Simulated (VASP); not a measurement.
# BaO (P6_3/mmc) in VASP: further runs

The runs below take BaO through single point, relaxation of cell and atoms, with PBEsol.

Program: VASP 6.6.1. These are calculated values, not measurements. Logs are shortened: lines on timing, memory, paths and dates and some standing lists are left out, and cuts for length are marked.

## Step 1: The crystal as given

Symmetry: P6_3/mmc, No. 194, hexagonal system. The conventional cell has a = 3.746 Å, b = 3.746 Å, c = 6.538 Å, α = 90.00°, β = 90.00°, γ = 120.00°. Ba (site symmetry -6m2) has 6 O at 2.71 Å as nearest neighbours. O (site symmetry -3m) is surrounded by 6 Ba at 2.71 Å.

The cell comes from a database or a generator and needn't be the stable form of this composition.

## Step 2: Single point, PBEsol

Input file INCAR:

```
  PREC = Accurate
  ENCUT = 520
  EDIFF = 1E-7
  ISMEAR = 0
  SIGMA = 0.02
  LREAL = False
  LASPH = True
  NELM = 100
  ALGO = Normal
  ISIF = 2
  LWAVE = False
  LCHARG = False
  GGA = PS
  NBANDS = 24
```

Input file KPOINTS:

```
regular mesh
0
Gamma
  9 9 4
```

Input file POSCAR:

```
BaO
1.0
    3.7464495585      0.0000000000      0.0000000000
   -1.8732247792      3.2445204916      0.0000000000
    0.0000000000      0.0000000000      6.5381599072
Ba O
2 2
Direct
    0.3333333333      0.6666666667      0.2500000000
    0.6666666667      0.3333333333      0.7500000000
    0.0000000000      0.0000000000      0.5000000000
    0.0000000000      0.0000000000      0.0000000000
```

Potentials or basis: VASP PAW PBE potentials, release 64 (Ba_sv, O).

Command:

```sh
> cat potpaw_PBE.64/Ba_sv/POTCAR potpaw_PBE.64/O/POTCAR > POTCAR
> mpirun -np 1 vasp_std > vasp.out
```

OUTCAR:

```text
PREC = Accurate
   ENCUT = 520
   EDIFF = 1E-7
   ISMEAR = 0
   LREAL = False
   LASPH = True
   NELM = 100
   ISIF = 2
   GGA = PS

 ion  position               nearest neighbor table
   1  0.333  0.667  0.250-   3 2.71   4 2.71   3 2.71   4 2.71   3 2.71   4 2.71   2 3.92   2 3.92
                             2 3.92   2 3.92   2 3.92   2 3.92
   2  0.667  0.333  0.750-   3 2.71   4 2.71   3 2.71   4 2.71   3 2.71   4 2.71   1 3.92   1 3.92
                             1 3.92   1 3.92   1 3.92   1 3.92
   3  0.000  0.000  0.500-   1 2.71   2 2.71   1 2.71   2 2.71   2 2.71   1 2.71
   4  0.000  0.000  0.000-   1 2.71   2 2.71   1 2.71   2 2.71   2 2.71   1 2.71

  LATTYP: Found a hexagonal cell.
 ALAT       =     3.7464495585
 C/A-ratio  =     1.7451616004

  Lattice vectors:

 A1 = (   3.7464495585,   0.0000000000,   0.0000000000)
 A2 = (  -1.8732247792,   3.2445204916,   0.0000000000)
 A3 = (   0.0000000000,   0.0000000000,   6.5381599072)

Analysis of symmetry for initial positions (statically):
=====================================================================
 Subroutine PRICEL returns:
 Original cell was already a primitive cell.

 Routine SETGRP: Setting up the symmetry group for a
 hexagonal supercell.

 Subroutine GETGRP returns: Found 24 space group operations
 (whereof 12 operations were pure point group operations)
 out of a pool of 24 trial point group operations.

The static configuration has the point symmetry D_3d.
 The point group associated with its full space group is D_6h.

Analysis of symmetry for dynamics (positions and initial velocities):
=====================================================================
 Subroutine PRICEL returns:
 Original cell was already a primitive cell.

 Routine SETGRP: Setting up the symmetry group for a
 hexagonal supercell.

 Subroutine GETGRP returns: Found 24 space group operations
 (whereof 12 operations were pure point group operations)
 out of a pool of 24 trial point group operations.

The dynamic configuration has the point symmetry D_3d.
 The point group associated with its full space group is D_6h.

 Subroutine INISYM returns: Found 24 space group operations
 (whereof 12 operations are pure point group operations),
 and found     1 'primitive' translations

----------------------------------------------------------------------------------------

                                     Primitive cell

  volume of cell :      79.4742

  direct lattice vectors                    reciprocal lattice vectors
     3.746449559  0.000000000  0.000000000     0.266919382  0.154105977  0.000000000
    -1.873224779  3.244520492  0.000000000     0.000000000  0.308211954  0.000000000
     0.000000000  0.000000000  6.538159907     0.000000000  0.000000000  0.152948232

  length of vectors
     3.746449559  3.746449558  6.538159907     0.308211954  0.308211954  0.152948232

  position of ions in fractional coordinates (direct lattice)
     0.333333333  0.666666667  0.250000000
     0.666666667  0.333333333  0.750000000
     0.000000000  0.000000000  0.500000000
     0.000000000  0.000000000  0.000000000

  ion indices of the primitive-cell ions
   primitive index   ion index
                 1           1
                 2           2
                 3           3
                 4           4

----------------------------------------------------------------------------------------

 KPOINTS: regular mesh

Automatic generation of k-mesh.
 Grid dimensions read from file:
 generate k-points for:    9    9    4

 Generating k-lattice:

  Cartesian coordinates                     Fractional coordinates (reciprocal lattice)
     0.029657709  0.017122886  0.000000000     0.111111111  0.000000000  0.000000000
     0.000000000  0.034245773  0.000000000     0.000000000  0.111111111  0.000000000
     0.000000000  0.000000000  0.038237058     0.000000000  0.000000000  0.250000000

  Length of vectors
     0.034245773  0.034245773  0.038237058

  Shift w.r.t. Gamma in fractional coordinates (k-lattice)
     0.000000000  0.000000000  0.000000000

 Subroutine IBZKPT returns following result:
 ===========================================

 Found     36 irreducible k-points:

 Following reciprocal coordinates:
            Coordinates               Weight
  0.000000  0.000000  0.000000      1.000000
  0.111111 -0.000000  0.000000      6.000000
  0.222222 -0.000000  0.000000      6.000000
  0.333333 -0.000000  0.000000      6.000000
  0.444444 -0.000000  0.000000      6.000000
  0.111111  0.111111  0.000000      6.000000
[... 16 lines left out ...]
  0.333333  0.222222  0.250000     24.000000
  0.333333  0.333333  0.250000      4.000000
 [... further k-points ...]
   k-points           NKPTS =     36   k-points in BZ     NKDIM =     36   number of bands    NBANDS=     24
   number of dos      NEDOS =    301   number of ions     NIONS =      4
   total plane-waves  NPLWV =  39200
   dimension x,y,z NGX =    28 NGY =   28 NGZ =   50
   dimension x,y,z NGXF=    56 NGYF=   56 NGZF=  100
   ions per type =               2   2
   NGX,Y,Z   is equivalent  to a cutoff of  12.42, 12.42, 12.71 a.u.
   NGXF,Y,Z  is equivalent  to a cutoff of  24.85, 24.85, 25.43 a.u.
 SYSTEM =  unknown system
   PREC   = accura    normal or accurate (medium, high low for compatibility)
   ISTART =      0    job   : 0-new  1-cont  2-samecut
   ICHARG =      2    charge: 1-file 2-atom 10-const
   ISPIN  =      1    spin polarized calculation?
   LNONCOLLINEAR =      F non collinear calculations
   LSORBIT =      F    spin-orbit coupling
   LASPH  =      T    aspherical Exc in radial PAW
   ENCUT  =  520.0 eV  38.22 Ry    6.18 a.u.   6.97  6.97 12.16*2*pi/ulx,y,z
   NELM   =    100;   NELMIN=  2; NELMDL= -5     # of ELM steps
   EDIFF  = 0.1E-06   stopping-criterion for ELM
   LREAL  =      F    real-space projection
   EDIFFG = 0.1E-05   stopping-criterion for IOM
   NSW    =      0    number of steps for IOM
   IBRION =     -1    ionic relax: 0-MD 1-quasi-New 2-CG
   NFREE  =      0    steps in history (QN), initial steepest desc. (CG)
   ISIF   =      2    stress and relaxation
   ISYM   =      2    0-nonsym 1-usesym 2-fastsym
   POTIM  = 0.5000    time-step for ionic-motion
   TEBEG  =    0.0;   TEEND  =   0.0 temperature during run
   PSTRESS=    0.0 pullay stress
   NELECT =      32.0000    total number of electrons
   NUPDOWN=      -1.0000    fix difference up-down
   EMIN   =  10.00;   EMAX   =-10.00  energy-range for DOS
   EFERMI =   0.00;   METHOD = LEGACY
   ISMEAR =     0;   SIGMA  =   0.02  broadening in eV -4-tet -1-fermi 0-gaus
   EFERMI_NEDOS =   21; number of points for ismear=-14 and -15
   IALGO  =     38    algorithm
   IMIX   =      4    mixing-type and parameters
     AMIX     =   0.40;   BMIX     =  1.00
     AMIX_MAG =   1.60;   BMIX_MAG =  1.00
  volume/ion in A,a.u.               =      19.87       134.08
  Fermi-wavevector in a.u.,A,eV,Ry     =   1.208879  2.284450 19.883397  1.461388
  Thomas-Fermi vector in A             =   2.344473
   LORBIT       =      0    0 simple, 1 ext, 2 COOP (PROOUT), +10 PAW based schemes
   GGA     = PS    functional components
   LHFCALC =     F    Hartree Fock is set to
   AEXX    =    0.0000 exact exchange contribution
   IVDW    =     0    specifies the selected vdW correction
   LEPSILON=     F    determine dielectric tensor
   LRPA    =     F    only Hartree local field effects (RPA)
 non-spin polarized calculation
 Gauss-broadening in eV      SIGMA  =   0.02
  energy-cutoff  :      520.00
  volume of cell :       79.47
 maximum number of plane-waves:      2164
 NGX is ok and might be reduce to    28
   NGX = 13   NGY = 13   NGZ = 25

 number of electron      32.0000003 magnetization

 Free energy of the ion-electron system (eV)
  ---------------------------------------------------
  ext. energy  EPLUGINS =         0.00000000
  ---------------------------------------------------
  free energy    TOTEN  =       -24.74988472 eV

  energy without entropy =      -24.74988472  energy(sigma->0) =      -24.74988472

 E-fermi :   2.2768     XC(G=0): -10.1789

 val. band max:        2.1388876955   @ k =   0.0000   0.0000   0.0000
 cond. band min:       4.4852579661   @ k =   0.4444  -0.0000   0.0000
 fundamental gap:      2.3463702706
 Fermi energy:         2.2768418793

 k-point     1 :       0.0000    0.0000    0.0000
  band No.  band energies     occupation
      1     -23.7534      2.00000
      2     -23.4706      2.00000
      3     -13.8491      2.00000
      4     -12.9458      2.00000
      5      -8.1676      2.00000
      6      -8.1162      2.00000
[... 16 lines left out ...]
     23       8.6048      0.00000
     24       9.4403      0.00000

 k-point     2 :       0.1111   -0.0000    0.0000
  band No.  band energies     occupation
      1     -23.7156      2.00000
      2     -23.4487      2.00000
      3     -13.7818      2.00000
      4     -13.0400      2.00000
      5      -8.3735      2.00000
      6      -8.2183      2.00000
[... 16 lines left out ...]
     23       8.8162      0.00000
     24       9.1124      0.00000

 k-point     3 :       0.2222   -0.0000    0.0000
  band No.  band energies     occupation
      1     -23.6156      2.00000
      2     -23.3943      2.00000
      3     -13.5993      2.00000
      4     -13.2815      2.00000
      5      -8.9014      2.00000
      6      -8.4366      2.00000
[... 16 lines left out ...]
     23       9.3615      0.00000
     24       9.5213      0.00000
[... 514 lines left out ...]
 k-point    23 :       0.3333    0.2222    0.2500
  band No.  band energies     occupation
      1     -23.3457      2.00000
      2     -23.3070      2.00000
      3     -13.7111      2.00000
      4     -13.2423      2.00000
      5      -9.4722      2.00000
      6      -9.3430      2.00000
[... 16 lines left out ...]
     23      10.5752      0.00000
     24      11.1745      0.00000

 k-point    24 :       0.3333    0.3333    0.2500
  band No.  band energies     occupation
      1     -23.3098      2.00000
      2     -23.3098      2.00000
      3     -13.7358      2.00000
      4     -13.2093      2.00000
      5      -9.4774      2.00000
      6      -9.4774      2.00000
[... 16 lines left out ...]
     23      11.1574      0.00000
     24      11.2160      0.00000

 [... further k-points ...]
[... 5 lines left out ...]
  --------------------------------------------------------------------------------------
  -------------------------------------------------------------------------------------
  Total        1.0719540      1.0719540      1.0234542      0.0000000      0.0000000     -0.0000000
  in kB       21.6102985     21.6102985     20.6325571      0.0000000      0.0000000     -0.0000000
  external PRESSURE =      21.2843847 kB  Pullay stress =       0.0000000 kB

 VOLUME and BASIS-vectors are now :
 -----------------------------------------------------------------------------
  energy-cutoff  :      520.00
  volume of cell :       79.47
      direct lattice vectors                 reciprocal lattice vectors
     3.746449559  0.000000000  0.000000000     0.266919382  0.154105977  0.000000000
    -1.873224779  3.244520492  0.000000000     0.000000000  0.308211954  0.000000000
     0.000000000  0.000000000  6.538159907     0.000000000  0.000000000  0.152948232

 POSITION                                       TOTAL-FORCE (eV/Angst)
 -----------------------------------------------------------------------------------
     -0.00000      2.16301      1.63454        -0.000000     -0.000000      0.000000
      1.87322      1.08151      4.90362         0.000000      0.000000      0.000000
      0.00000      0.00000      3.26908        -0.000000      0.000000      0.000000
      0.00000      0.00000      0.00000        -0.000000      0.000000      0.000000
 -----------------------------------------------------------------------------------
    total drift:                                0.000000     -0.000000      0.000000

  FREE ENERGIE OF THE ION-ELECTRON SYSTEM (eV)
  ---------------------------------------------------
  free  energy   TOTEN  =       -24.7498847198 eV

  energy  without entropy=      -24.7498847198  energy(sigma->0) =      -24.74988472
```

Wall time 26 s (1 thread of Intel Xeon 6975P-C (Granite Rapids), shared host); peak memory 0.22 GiB.

What came out:

```
Free energy            : -24.7499 eV
Pressure               : 2.1 GPa
Band gap on the k mesh : 2.35 eV, indirect (least direct gap 2.39 eV)
```

Levels at points of the mesh, in eV from the valence-band top:
| k point | band 14 | band 15 | band 16 | band 17 | band 18 | band 19 |
| --- | --- | --- | --- | --- | --- | --- |
| (0.00, 0.00, 0.00) | -0.96 | -0.96 | 0.00 | 3.30 | 3.97 | 4.07 |
| (0.00, 0.00, 0.50) | -1.07 | -1.07 | -1.07 | 4.13 | 4.13 | 5.75 |

Caveat: the PAW data sets were made with another functional, which shifts forces and pressure a little; spin-orbit coupling is left out, which moves the levels of the heavy elements; an odd mesh through Γ misses points on the zone boundary, where band edges often lie.

## Step 3: Relaxation of cell and atoms, PBEsol

This run uses another cell than the first one, of 21.01 Å³/atom, 1.057 times its volume.

Input file INCAR:

```
ALGO     = Fast           # electronic algorithm
EDIFF    = 1E-6           # SCF threshold, eV
EDIFFG   = -0.005         # ionic threshold
ENCUT    = 600            # plane-wave cutoff, eV
GGA      = PS             # functional
IBRION   = 2              # ionic algorithm
ISIF     = 3              # what is computed and relaxed
ISMEAR   = 0              # smearing method
LASPH    = T              # aspherical terms in the spheres
LCHARG   = F              # write CHGCAR
LREAL    = F              # projectors in reciprocal space
LWAVE    = F              # write WAVECAR
NELM     = 100            # most SCF steps
NSW      = 100            # ionic steps
PREC     = Accurate       # precision mode
SIGMA    = 0.02           # smearing width, eV
```

Input file KPOINTS:

```
k-points
0
Gamma
  9 9 4
```

Input file POSCAR:

```
BaO
1.0
    3.8186334614      0.0000000000      0.0000000000
   -1.9093167307      3.3070335853      0.0000000000
    0.0000000000      0.0000000000      6.6541991900
Ba O
2 2
Direct
    0.3333333300      0.6666666700      0.2500000000
    0.6666666700      0.3333333300      0.7500000000
    0.0000000000      0.0000000000      0.5000000000
    0.0000000000      0.0000000000      0.0000000000
```

Potentials or basis: VASP PAW PBE potentials, release 64 (Ba_sv, O).

Command:

```sh
> cat potpaw_PBE.64/Ba_sv/POTCAR potpaw_PBE.64/O/POTCAR > POTCAR
> mpirun -np 1 vasp_std > vasp.out
```

Run time: 1.9 min. Hardware: 1 thread of Intel Xeon 6975P-C (Granite Rapids), shared host; peak memory 0.28 GiB.

The run converged. Its results:

- Free energy: -24.7703 eV
- Relaxed volume: 20.39 Å³/atom
- Relaxed cell: a = 3.782 Å, b = 3.782 Å, c = 6.582 Å, α = 90.00°, β = 90.00°, γ = 120.00°
- Space group after relaxing (to 0.05 Å): P6_3/mmc (No. 194)
- Energy gained by relaxing: 4.2 meV/atom
- Ionic steps: 5
- Pressure after relaxing: 0.0 GPa
- Band gap on the k mesh: 2.34 eV, indirect (least direct gap 2.40 eV)

The path:
```
step  energy change (eV)  largest force (eV/Å)  pressure (GPa)  volume (Å³)
   1              0.0000                0.0000           -2.13        84.03
   2             -0.0145                0.0000            0.82        80.68
   3             -0.0168                0.0000           -0.02        81.56
   4             -0.0168                0.0000            0.02        81.52
   5             -0.0168                0.0000            0.00        81.55
```

Final structure:
```
Ba O
1.0
     3.78218    0.00000    0.00000
    -1.89109    3.27546    0.00000
     0.00000    0.00000    6.58243
Ba O
2 2
Direct
  0.33333 0.66667 0.25000
  0.66667 0.33333 0.75000
  0.00000 0.00000 0.50000
  0.00000 0.00000 0.00000
```

Levels at points of the mesh, in eV from the valence-band top:
| k point | band 14 | band 15 | band 16 | band 17 | band 18 | band 19 |
| --- | --- | --- | --- | --- | --- | --- |
| (0.00, 0.00, 0.00) | -0.92 | -0.92 | 0.00 | 3.15 | 3.92 | 4.06 |
| (0.00, 0.00, 0.50) | -1.03 | -1.03 | -1.03 | 4.06 | 4.06 | 5.59 |

Caveat: the PAW data sets were made with another functional, which shifts forces and pressure a little; spin-orbit coupling is left out, which moves the levels of the heavy elements; an odd mesh through Γ misses points on the zone boundary, where band edges often lie.

## Step 4: Single point, PBEsol

This run uses another cell than the first one, of 21.01 Å³/atom, 1.057 times its volume.

Input file INCAR:

```
PREC = Accurate ; ENCUT = 520
EDIFF = 1E-7 ; ISMEAR = 0
SIGMA = 0.1 ; LREAL = False
LASPH = True ; NELM = 100
ALGO = Normal ; ISIF = 2
LWAVE = False ; LCHARG = True
GGA = PS ; LELF = True
LVHAR = True ; NBANDS = 24
```

Input file KPOINTS:

```
Automatic mesh
0
Gamma
  6 6 4
```

POSCAR is that of step 3.

Command:

```sh
> cat potpaw_PBE.64/Ba_sv/POTCAR potpaw_PBE.64/O/POTCAR > POTCAR
> mpirun -np 1 vasp_std > vasp.out
```

Wall time 19 s (1 thread of Intel Xeon 6975P-C (Granite Rapids), shared host); peak memory 0.2 GiB.

The run converged. Its results:

```yaml
Free_energy: -24.7507 eV
Pressure: -2.0 GPa
Band_gap_on_the_k_mesh: 2.29 eV, indirect (least direct gap 2.37 eV)
```

Stress tensor (GPa, compression positive):
```
-1.92  0.00  0.00
 0.00 -1.92  0.00
 0.00  0.00 -2.30
```

Levels at points of the mesh, in eV from the valence-band top:
```csv
k point,band 13,band 14,band 15,band 16,band 17,band 18,band 19,band 20
"(0.00, 0.00, 0.00)",-1.01,-0.87,-0.87,0.00,2.98,3.87,4.04,5.08
"(0.50, 0.00, 0.00)",-1.17,-0.72,-0.28,-0.07,2.29,4.76,4.90,6.95
"(0.00, 0.00, 0.50)",-0.97,-0.97,-0.97,-0.97,3.97,3.97,5.42,5.42
"(0.50, 0.00, 0.50)",-1.13,-1.13,-0.86,-0.86,3.65,3.65,5.36,5.36
```

Caveat: the PAW data sets were made with another functional, which shifts forces and pressure a little; spin-orbit coupling is left out, which moves the levels of the heavy elements.

## Step 5: Overview

```tsv
task	cell	k mesh	cutoff (eV)	smearing	gap on the mesh (eV)	pressure (GPa)
single point	P6_3/mmc, 19.87 Å³/atom	9 × 9 × 4	520	gaussian 0.02 eV	2.35	2.1
relaxation of cell and atoms	relaxed	9 × 9 × 4	600	gaussian 0.02 eV	2.34	0.0
single point	P6_3/mmc, 21.01 Å³/atom	6 × 6 × 4	520	gaussian 0.1 eV	2.29	-2.0
```

Alike in all rows: level PBEsol; potentials or basis VASP PAW PBE potentials, release 64 (Ba_sv, O); no spin polarisation.

Caveats: the PAW data sets were made with another functional, which shifts forces and pressure a little; spin-orbit coupling is left out, which moves the levels of the heavy elements; an odd mesh through Γ misses points on the zone boundary, where band edges often lie (some runs).

Total energies depend on the potentials used, so only differences within one code and one set of settings carry meaning.
